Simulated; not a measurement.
# O-17 nuclear quadrupole resonance in SiO2

Cell: an entry of the Crystallography Open Database (COD; perhaps a calculated or model structure), ions relaxed with PBE at fixed cell.

```
CELL_PARAMETERS angstrom
7.09000 0.00000 0.00000
0.00000 7.22000 0.00000
0.00000 0.00000 7.30000
ATOMIC_POSITIONS crystal
Si 0.50014 0.49964 0.46047
Si 0.99986 0.50036 0.96047
Si 0.49986 0.99964 0.03953
Si 0.00014 0.00036 0.53953
Si 0.70823 0.75035 0.74955
Si 0.79177 0.24965 0.24955
Si 0.29177 0.25035 0.75045
Si 0.20823 0.74965 0.25045
O 0.57682 0.67010 0.58529
O 0.92318 0.32990 0.08529
O 0.42318 0.17010 0.91471
O 0.07682 0.82990 0.41471
O 0.16572 0.08022 0.67152
O 0.33428 0.91978 0.17152
O 0.83428 0.58022 0.82848
O 0.66572 0.41978 0.32848
O 0.07563 0.66999 0.08678
O 0.42437 0.33001 0.58678
O 0.92437 0.16999 0.41322
O 0.57563 0.83001 0.91322
O 0.66630 0.07890 0.17097
O 0.83370 0.92110 0.67097
O 0.33370 0.57890 0.32903
O 0.16630 0.42110 0.82903
```

Atoms are numbered from 1 in the order listed; like atoms form one site, named after its first atom.

Computed with an electronic-structure code: DFT, PBE, plane waves and PAW, scalar-relativistic, 420 eV cutoff, Γ-centred 3×3×3 k-points, Fermi–Dirac smearing 0.02 eV.

O-17: I = 5/2, Q = -25.58 mb (year-2017 value). Static lattice, zero field.

(1) Predict the zero-field O-17 lines of each site.

Answers

(1) For I = 5/2 and η = 0 the lines are 3|C_Q|/20 and twice that; η pulls their ratio below 2.

```
site                     atoms  V_zz (10²¹ V/m²)  C_Q (MHz)     η  line frequencies (MHz)
  O9  9, 10, 11, 12, 17, 18, …             10.05      -6.22  0.09             0.941, 1.86
 O13            13, 14, 15, 16             10.05      -6.22  0.12             0.947, 1.86
 O21            21, 22, 23, 24             10.04      -6.21  0.12             0.947, 1.86
```

At O9, O13 and O21 V_zz runs parallel to the line that joins its two neighbours (within 2°) in each case.

The database positions were far from equilibrium, so the relaxed structure may not be the compound's real one.

A run of the calculation behind this (24 atoms in its input) took 2.5 min of wall time on one thread of Intel Xeon 6975P-C (Granite Rapids). Launch command: `dft run input.yaml --threads 1 --pin off --max-ram 3072MiB --backend cpu --events-out ev --progress --plain --runs-dir out`. The host was shared, and the program was a development build.
